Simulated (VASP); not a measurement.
**TaN: single point with r2SCAN+U**

Crystal: TaN.

```
CELL_PARAMETERS angstrom
3.04800 0.00000 0.00000
-1.52400 2.63965 0.00000
0.00000 0.00000 4.91800
ATOMIC_POSITIONS crystal
Ta 0.00000 0.00000 0.00000
Ta 0.00000 0.00000 0.50000
N 0.33333 0.66667 0.25000
N 0.66667 0.33333 0.75000
```

| Property | Result |
| --- | --- |
| Program | VASP 6.6.1 |
| Task | single point |
| Functional | r2SCAN |
| Potentials or basis | VASP PAW PBE potentials, release 64 (Ta_pv, N) |
| Cutoff | 520 eV |
| k mesh | 7 × 7 × 4 |
| Occupations | gaussian, width 0.05 eV |
| Spin | no spin polarisation |
| Hubbard terms | Ta d U = 6 eV |

```json
{
 "Pressure": "80.5 GPa",
 "Band gap on the k mesh": "none (metal or under the smearing width)"
}
```

Stress tensor (GPa, compression positive):
```
 50.94   0.00   0.00
  0.00  50.94   0.00
  0.00   0.00 139.71
```

Levels at points of the mesh, in eV from the Fermi level:
| k point | band 12 | band 13 | band 14 | band 15 | band 16 | band 17 | band 18 | band 19 | band 20 |
| --- | --- | --- | --- | --- | --- | --- | --- | --- | --- |
| (0.00, 0.00, 0.00) | -6.20 | -4.55 | -4.55 | -4.53 | -1.67 | -1.67 | -0.29 | -0.29 | 2.42 |
| (0.00, 0.00, 0.50) | -6.98 | -6.98 | -6.98 | -0.76 | -0.76 | 0.21 | 0.21 | 0.21 | 0.21 |

Eigenvalues of the final occupation matrices:
```tsv
site	spin	trace	eigenvalues
site 1 d	1	1.30	0.20 0.20 0.24 0.24 0.41
site 1 d	2	1.30	0.20 0.20 0.24 0.24 0.41
site 2 d	1	1.30	0.20 0.20 0.24 0.24 0.41
site 2 d	2	1.30	0.20 0.20 0.24 0.24 0.41
```

It took 3.3 min on 1 thread of AMD EPYC 7R43 64-Core Processor (Zen 3), on a shared host, peak memory 0.14 GiB.

Caveat: the pressure on the cell as given is tens of GPa; the PAW data sets were made with another functional, which shifts forces and pressure a little; U without spin polarisation on a metal has little footing. Spin-orbit coupling is left out, which matters for the levels of Ta.
